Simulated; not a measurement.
The system is YTe.

```
Te Y
1.0
     0.00000    3.04000    3.04000
     3.04000    0.00000    3.04000
     3.04000    3.04000    0.00000
Te Y
1 1
Direct
  0.00000 0.00000 0.00000
  0.50000 0.50000 0.50000
```

Base run:

- Program: an electronic-structure code
- Functional: RPBE
- Potentials or basis: all-electron LAPW, scalar-relativistic
- Cutoff: 189 eV (chosen from the basis error)
- Basis error allowed: 0.001 eV/atom
- k mesh: 8 × 8 × 8
- Occupations: gaussian, width 0.02 eV
- Spin: no spin polarisation

Its results: band gap on the k mesh none (metal or under the smearing width); pressure 4.8 GPa.

Q: The run is repeated on the same cell with these changes: functional from RPBE to PBE; occupations from gaussian, width 0.02 eV to gaussian, width 0.05 eV. What comes out?

A: Band gap on the k mesh none (metal or under the smearing width); pressure 3.0 GPa.

Wall times with 2 atoms in the input: RPBE single point, 8.1 s; PBE single point, 9.1 s. They ran on one thread of Arm Neoverse V1. The times give a sense of scale, and aren't a controlled comparison. The hosts were shared, so the times are rough. The program was a development build.
